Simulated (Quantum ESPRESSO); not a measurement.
# AlAs (F-43m) in Quantum ESPRESSO: equation of state

Aim: energy against volume of AlAs in PBE, for its equilibrium volume and stiffness.

Program: Quantum ESPRESSO 7.5. These are calculated values, not measurements. Logs are shortened: lines on timing, memory, paths and dates and some standing lists are left out, and cuts for length are marked.

## 1. The crystal as given

Symmetry: F-43m, No. 216, cubic system. Conventional cell: a = 5.661 Å, b = 5.661 Å, c = 5.661 Å, α = 90.00°, β = 90.00°, γ = 90.00°. As (site symmetry -43m) has 4 Al at 2.45 Å as nearest neighbours. Al (site symmetry -43m) has 4 As at 2.45 Å as nearest neighbours.

## 2. Single point, PBE, 21.31 Å³/atom

Input file pw.in:

```
&CONTROL
  calculation = 'scf'
  prefix = 'pwscf'
  outdir = './tmp'
  pseudo_dir = './pseudo'
  tprnfor = .true.
  tstress = .true.
  disk_io = 'nowf'
/
&SYSTEM
  ibrav = 0
  nat = 2
  ntyp = 2
  ecutwfc = 55
  ecutrho = 440
  nbnd = 9
  occupations = 'smearing'
  smearing = 'fd'
  degauss = 0.00367493
/
&ELECTRONS
  conv_thr = 4d-10
  electron_maxstep = 120
  mixing_beta = 0.5
/
ATOMIC_SPECIES
As    74.9216 As.pbe-n-rrkjus_psl.0.2.UPF
Al    26.9815 Al.pbe-n-kjpaw_psl.1.0.0.UPF
CELL_PARAMETERS angstrom
   0.0000000000    2.7726205221    2.7726205221
   2.7726205221    0.0000000000    2.7726205221
   2.7726205221    2.7726205221    0.0000000000
ATOMIC_POSITIONS crystal
As     0.7500000000    0.7500000000    0.7500000000
Al     0.0000000000    0.0000000000    0.0000000000
K_POINTS automatic
8 8 8 0 0 0
```

Potentials or basis: SSSP 1.3 efficiency PBE.

Started as:

```
OMP_NUM_THREADS=1 pw.x -in pw.in > pw.out
```

pw.out:

```text
This program is part of the open-source Quantum ESPRESSO suite
     for quantum simulation of materials; please cite
         "P. Giannozzi et al., J. Phys.:Condens. Matter 21 395502 (2009);
         "P. Giannozzi et al., J. Phys.:Condens. Matter 29 465901 (2017);
         "P. Giannozzi et al., J. Chem. Phys. 152 154105 (2020);
     in publications or presentations arising from this work. More details at

     file Al.pbe-n-kjpaw_psl.1.0.0.UPF: wavefunction(s)  3S 3P renormalized
     Message from routine setup:
     using ibrav=0 with symmetry is DISCOURAGED, use correct ibrav instead

     Subspace diagonalization in iterative solution of the eigenvalue problem:
     a serial algorithm will be used

     G-vector sticks info
     --------------------
     sticks:   dense  smooth     PW     G-vecs:    dense   smooth      PW
     Sum        1663     847    253                44735    15905    2685

     Using Slab Decomposition

     bravais-lattice index     =            0
     lattice parameter (alat)  =       7.4098  a.u.
     unit-cell volume          =     287.6722 (a.u.)^3
     number of atoms/cell      =            2
     number of atomic types    =            2
     number of electrons       =         8.00
     number of Kohn-Sham states=            9
     kinetic-energy cutoff     =      55.0000  Ry
     charge density cutoff     =     440.0000  Ry
     scf convergence threshold =      4.0E-10
     mixing beta               =       0.5000
     number of iterations used =            8  plain     mixing
     Exchange-correlation= SLA  PW   PBX  PBC
                           (   1   4   3   4   0   0   0)

     celldm(1)=   7.409763  celldm(2)=   0.000000  celldm(3)=   0.000000
     celldm(4)=   0.000000  celldm(5)=   0.000000  celldm(6)=   0.000000

     crystal axes: (cart. coord. in units of alat)
               a(1) = (   0.000000   0.707107   0.707107 )
               a(2) = (   0.707107   0.000000   0.707107 )
               a(3) = (   0.707107   0.707107   0.000000 )

     reciprocal axes: (cart. coord. in units 2 pi/alat)
               b(1) = ( -0.707107  0.707107  0.707107 )
               b(2) = (  0.707107 -0.707107  0.707107 )
               b(3) = (  0.707107  0.707107 -0.707107 )

     PseudoPot. # 1 for As read from file:
     As.pbe-n-rrkjus_psl.0.2.UPF
     Pseudo is Ultrasoft + core correction, Zval =  5.0
     Generated using "atomic" code by A. Dal Corso  v.5.0.99 svn rev. 10869
     Using radial grid of 1209 points,  4 beta functions with:
                l(1) =   0
                l(2) =   0
                l(3) =   1
                l(4) =   1
     Q(r) pseudized with 0 coefficients

     PseudoPot. # 2 for Al read from file:
     Al.pbe-n-kjpaw_psl.1.0.0.UPF
     Pseudo is Projector augmented-wave + core cor, Zval =  3.0
     Generated using "atomic" code by A. Dal Corso  v.5.1
     Shape of augmentation charge: PSQ
     Using radial grid of 1135 points,  6 beta functions with:
                l(1) =   0
                l(2) =   0
                l(3) =   1
                l(4) =   1
                l(5) =   2
                l(6) =   2
     Q(r) pseudized with 0 coefficients

     atomic species   valence    mass     pseudopotential
     As                5.00    74.92160     As( 1.00)
     Al                3.00    26.98150     Al( 1.00)

     24 Sym. Ops. (no inversion) found

   Cartesian axes

     site n.     atom                  positions (alat units)
         1        As     tau(   1) = (   1.0606602   1.0606602   1.0606602  )
         2        Al     tau(   2) = (   0.0000000   0.0000000   0.0000000  )

     number of k points=    29  Fermi-Dirac smearing, width (Ry)=  0.0037
                       cart. coord. in units 2pi/alat
        k(    1) = (   0.0000000   0.0000000   0.0000000), wk =   0.0039062
        k(    2) = (   0.0883883   0.0883883  -0.0883883), wk =   0.0312500
        k(    3) = (   0.1767767   0.1767767  -0.1767767), wk =   0.0312500
        k(    4) = (   0.2651650   0.2651650  -0.2651650), wk =   0.0312500
        k(    5) = (  -0.3535534  -0.3535534   0.3535534), wk =   0.0156250
        k(    6) = (   0.1767767   0.0000000   0.0000000), wk =   0.0234375
[... 21 lines left out ...]
        k(   28) = (  -0.7071068   0.1767767   0.0000000), wk =   0.0468750
        k(   29) = (  -0.7071068   0.3535534   0.0000000), wk =   0.0234375

     Dense  grid:    44735 G-vectors     FFT dimensions: (  50,  50,  50)

     Smooth grid:    15905 G-vectors     FFT dimensions: (  36,  36,  36)

     Initial potential from superposition of free atoms

     starting charge       7.9975, renormalised to       8.0000
     Starting wfcs are    8 randomized atomic wfcs +    1 random wfcs
     Checking if some PAW data can be deallocated...

     Self-consistent Calculation

     iteration #  1     ecut=    55.00 Ry     beta= 0.50
     Davidson diagonalization with overlap
     ethr =  1.00E-02,  avg # of iterations =  5.2

     Threshold (ethr) on eigenvalues was too large:
     Diagonalizing with lowered threshold

     Davidson diagonalization with overlap
     ethr =  8.26E-04,  avg # of iterations =  1.1

     total energy              =     -57.75969177 Ry
     estimated scf accuracy    <       0.06656218 Ry

     iteration #  2     ecut=    55.00 Ry     beta= 0.50
     Davidson diagonalization with overlap
     ethr =  8.32E-04,  avg # of iterations =  1.2

     total energy              =     -57.76563764 Ry
     estimated scf accuracy    <       0.00645964 Ry

     iteration #  3     ecut=    55.00 Ry     beta= 0.50
     Davidson diagonalization with overlap
     ethr =  8.07E-05,  avg # of iterations =  3.1

     total energy              =     -57.76580761 Ry
     estimated scf accuracy    <       0.00083866 Ry
[... 19 lines left out ...]
     total energy              =     -57.76583962 Ry
     estimated scf accuracy    <       0.00000002 Ry

     iteration #  7     ecut=    55.00 Ry     beta= 0.50
     Davidson diagonalization with overlap
     ethr =  2.66E-10,  avg # of iterations =  2.7

     total energy              =     -57.76583962 Ry
     estimated scf accuracy    <          6.2E-09 Ry

     iteration #  8     ecut=    55.00 Ry     beta= 0.50
     Davidson diagonalization with overlap
     ethr =  7.80E-11,  avg # of iterations =  1.4

     End of self-consistent calculation

          k = 0.0000 0.0000 0.0000 (  1989 PWs)   bands (ev):

    -6.7464   5.4768   5.4768   5.4768   8.0438   9.8753   9.8753   9.8753
    14.8254

          k = 0.0884 0.0884-0.0884 (  1989 PWs)   bands (ev):

    -6.5810   4.0395   5.3056   5.3056   8.6663  10.1779  10.1779  10.4083
    13.9996

          k = 0.1768 0.1768-0.1768 (  1973 PWs)   bands (ev):

    -6.1191   1.9748   4.9713   4.9713   8.3613  10.5106  10.5106  12.3357
    13.9224

          k = 0.2652 0.2652-0.2652 (  1976 PWs)   bands (ev):

    -5.5119   0.3158   4.7072   4.7072   7.9896  10.3341  10.3341  13.4370
    15.3585
[... 113 lines left out ...]
    -4.7624   0.3118   1.8842   3.4565   9.1984  10.9327  11.7662  13.5331
    14.4757

          k =-0.7071 0.1768 0.0000 (  1984 PWs)   bands (ev):

    -4.5480  -0.0081   2.5950   2.7533   7.9275   8.9370  13.9663  14.7443
    16.5613

          k =-0.7071 0.3536 0.0000 (  1964 PWs)   bands (ev):

    -4.5280   0.2158   2.0579   2.4369   9.8240  11.4423  11.4565  11.6157
    16.5982

     the Fermi energy is     6.1379 ev

!    total energy              =     -57.76583963 Ry
     estimated scf accuracy    <          1.2E-10 Ry
     smearing contrib. (-TS)   =      -0.00000000 Ry
     internal energy E=F+TS    =     -57.76583962 Ry

     The total energy is F=E-TS. E is the sum of the following terms:
     one-electron contribution =       4.45789363 Ry
     hartree contribution      =       1.53469654 Ry
     xc contribution           =     -11.89788772 Ry
     ewald contribution        =     -17.17183082 Ry
     one-center paw contrib.   =     -34.68871126 Ry

     convergence has been achieved in   8 iterations

     Forces acting on atoms (cartesian axes, Ry/au):

     atom    1 type  1   force =     0.00000000    0.00000000    0.00000000
     atom    2 type  2   force =     0.00000000    0.00000000    0.00000000

     Total force =     0.000000     Total SCF correction =     0.000000

     Computing stress (Cartesian axis) and pressure

          total   stress  (Ry/bohr**3)                   (kbar)     P=       83.04
   0.00056448   0.00000000  -0.00000000           83.04        0.00       -0.00
   0.00000000   0.00056448   0.00000000            0.00       83.04        0.00
  -0.00000000   0.00000000   0.00056448           -0.00        0.00       83.04

=------------------------------------------------------------------------------=
   JOB DONE.
=------------------------------------------------------------------------------=
```

Wall time 18 s (1 thread of Intel Xeon Platinum 8375C at 2.90GHz (Ice Lake), shared host); peak memory 0.23 GiB.

What came out:

```
Free energy            : -785.9443 eV
Pressure               : 8.3 GPa
Band gap on the k mesh : 1.31 eV, indirect (least direct gap 2.57 eV)
```

## 3. Single point, PBE, 21.77 Å³/atom

pw.in, as its differences from that of step 2:

```diff
@@ -29,5 +29,5 @@
 CELL_PARAMETERS angstrom
-   0.0000000000    2.7726205221    2.7726205221
-   2.7726205221    0.0000000000    2.7726205221
-   2.7726205221    2.7726205221    0.0000000000
+   0.0000000000    2.7921466621    2.7921466621
+   2.7921466621    0.0000000000    2.7921466621
+   2.7921466621    2.7921466621    0.0000000000
 ATOMIC_POSITIONS crystal
```

Potentials or basis: SSSP 1.3 efficiency PBE.

Started as:

```
OMP_NUM_THREADS=1 pw.x -in pw.in > pw.out
```

It took 18 s on 1 thread of Intel Xeon Platinum 8375C at 2.90GHz (Ice Lake), shared host; peak memory 0.24 GiB.

It converged, with:

```yaml
Free_energy: -785.9854 eV
Pressure: 6.3 GPa
Band_gap_on_the_k_mesh: 1.35 eV, indirect (least direct gap 2.39 eV)
```

## 4. Single point, PBE, 22.22 Å³/atom

pw.in, as its differences from that of step 3:

```diff
@@ -29,5 +29,5 @@
 CELL_PARAMETERS angstrom
-   0.0000000000    2.7921466621    2.7921466621
-   2.7921466621    0.0000000000    2.7921466621
-   2.7921466621    2.7921466621    0.0000000000
+   0.0000000000    2.8114034545    2.8114034545
+   2.8114034545    0.0000000000    2.8114034545
+   2.8114034545    2.8114034545    0.0000000000
 ATOMIC_POSITIONS crystal
```

Started as:

```
OMP_NUM_THREADS=1 pw.x -in pw.in > pw.out
```

It took 18 s on 1 thread of Intel Xeon Platinum 8375C at 2.90GHz (Ice Lake), shared host; peak memory 0.24 GiB.

The run converged. Its results:

| Quantity | Value |
| --- | --- |
| Free energy | -786.0156 eV |
| Pressure | 4.4 GPa |
| Band gap on the k mesh | 1.39 eV, indirect (least direct gap 2.23 eV) |

## 5. Single point, PBE, 22.67 Å³/atom

pw.in, as its differences from that of step 4:

```diff
@@ -29,5 +29,5 @@
 CELL_PARAMETERS angstrom
-   0.0000000000    2.8114034545    2.8114034545
-   2.8114034545    0.0000000000    2.8114034545
-   2.8114034545    2.8114034545    0.0000000000
+   0.0000000000    2.8304000000    2.8304000000
+   2.8304000000    0.0000000000    2.8304000000
+   2.8304000000    2.8304000000    0.0000000000
 ATOMIC_POSITIONS crystal
```

Started as:

```
OMP_NUM_THREADS=1 pw.x -in pw.in > pw.out
```

It took 18 s on 1 thread of Intel Xeon Platinum 8375C at 2.90GHz (Ice Lake), shared host; peak memory 0.25 GiB.

The run converged. Its results:

```
Free energy            : -786.0358 eV
Pressure               : 2.7 GPa
Band gap on the k mesh : 1.43 eV, indirect (least direct gap 2.07 eV)
```

## 6. Single point, PBE, 23.13 Å³/atom

pw.in, as its differences from that of step 5:

```diff
@@ -29,5 +29,5 @@
 CELL_PARAMETERS angstrom
-   0.0000000000    2.8304000000    2.8304000000
-   2.8304000000    0.0000000000    2.8304000000
-   2.8304000000    2.8304000000    0.0000000000
+   0.0000000000    2.8491449171    2.8491449171
+   2.8491449171    0.0000000000    2.8491449171
+   2.8491449171    2.8491449171    0.0000000000
 ATOMIC_POSITIONS crystal
```

Potentials or basis: SSSP 1.3 efficiency PBE.

Started as:

```
OMP_NUM_THREADS=1 pw.x -in pw.in > pw.out
```

Run time: 20 s. Hardware: 1 thread of Intel Xeon Platinum 8375C at 2.90GHz (Ice Lake), shared host; peak memory 0.25 GiB.

Results (log left out):

```yaml
Free_energy: -786.0470 eV
Pressure: 1.2 GPa
Band_gap_on_the_k_mesh: 1.46 eV, indirect (least direct gap 1.91 eV)
```

## 7. Single point, PBE, 23.58 Å³/atom

pw.in, as its differences from that of step 6:

```diff
@@ -29,5 +29,5 @@
 CELL_PARAMETERS angstrom
-   0.0000000000    2.8491449171    2.8491449171
-   2.8491449171    0.0000000000    2.8491449171
-   2.8491449171    2.8491449171    0.0000000000
+   0.0000000000    2.8676463766    2.8676463766
+   2.8676463766    0.0000000000    2.8676463766
+   2.8676463766    2.8676463766    0.0000000000
 ATOMIC_POSITIONS crystal
```

Started as:

```
OMP_NUM_THREADS=1 pw.x -in pw.in > pw.out
```

Run time: 22 s. Hardware: 1 thread of Intel Xeon Platinum 8375C at 2.90GHz (Ice Lake), shared host; peak memory 0.25 GiB.

Results (log left out):

* Free energy: -786.0502 eV
* Pressure: -0.1 GPa
* Band gap on the k mesh: 1.49 eV, indirect (least direct gap 1.76 eV)

## 8. Single point, PBE, 24.04 Å³/atom

pw.in, as its differences from that of step 7:

```diff
@@ -29,5 +29,5 @@
 CELL_PARAMETERS angstrom
-   0.0000000000    2.8676463766    2.8676463766
-   2.8676463766    0.0000000000    2.8676463766
-   2.8676463766    2.8676463766    0.0000000000
+   0.0000000000    2.8859121326    2.8859121326
+   2.8859121326    0.0000000000    2.8859121326
+   2.8859121326    2.8859121326    0.0000000000
 ATOMIC_POSITIONS crystal
```

Started as:

```
OMP_NUM_THREADS=1 pw.x -in pw.in > pw.out
```

Wall time 23 s (1 thread of Intel Xeon Platinum 8375C at 2.90GHz (Ice Lake), shared host); peak memory 0.26 GiB.

It converged, with:

* Free energy: -786.0461 eV
* Pressure: -1.3 GPa
* Band gap on the k mesh: 1.52 eV, indirect (least direct gap 1.61 eV)

## 9. Equation of state, PBE

Potentials or basis: SSSP 1.3 efficiency PBE.

This step only gathers the single runs of the series.

Results:

```yaml
Equilibrium_volume: 23.54 Å³/atom
Bulk_modulus: 68 GPa
Pressure_derivative_of_the_bulk_modulus: 4.3
```

Energy against volume, from the lowest point:
| volume (Å³/atom) | energy (meV/atom) |
| --- | --- |
| 21.314 | 52.96 |
| 21.768 | 32.38 |
| 22.221 | 17.31 |
| 22.675 | 7.20 |
| 23.128 | 1.58 |
| 23.582 | 0.00 |
| 24.035 | 2.07 |

PBE usually gives volumes a little too large and moduli too small. Zero-point motion and thermal expansion aren't in these numbers.
